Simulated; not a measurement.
# NaVS₂: pressure against volume

NaVS₂, R3m, a = 3.326 Å, c = 20.590 Å. The structure is a COD entry; whether it is the stable form wasn't checked. The program: PBEsol, PAW, 420 eV, Γ-centred 12×12×12 mesh on 4 atoms, Gaussian smearing 0.10 eV; no spin polarisation. Shape and atoms are relaxed at each volume; pressure is positive in compression.

| V (Å³/atom) | P (GPa) |
| --- | --- |
| 15.454 | 5.14 |
| 15.947 | ? |
| 16.440 | -0.01 |
| 16.933 | -2.03 |
| 17.427 | -3.73 |

Problem. Take V0 = 16.440 Å³/atom, count pressures from its P0 = -0.01 GPa, fit the third-order Birch–Murnaghan form to the other rows, and predict the missing pressure.

Solution. With the Eulerian strain f = ½[(V0/V)^(2/3) − 1] and y = (P − P0)/[3f(1 + 2f)^(5/2)], the form is the line y = B0 + 1.5 B0 (B0′ − 4) f. Rows (f, y): 0.02105, 73.6; -0.00975, 72.5; -0.01906, 71.7. Means f = -0.002587, y = 72.600; Σ(Δf)² = 0.0008814, ΣΔfΔy = 0.03918; the slope is their ratio. y = 72.71 + 44.45 f GPa, so B0 = 72.7 GPa and B0′ = 4 + 2 × (44.45)/(3 × 72.71) = 4.41. At V = 15.947, f = 0.01025, y = 73.17 and P = 2.36 GPa. The run gave 2.36 GPa, the same to the digits shown.

Cost: 5 runs of about 10 core-minutes in all, on Arm Neoverse V1 (shared hosts).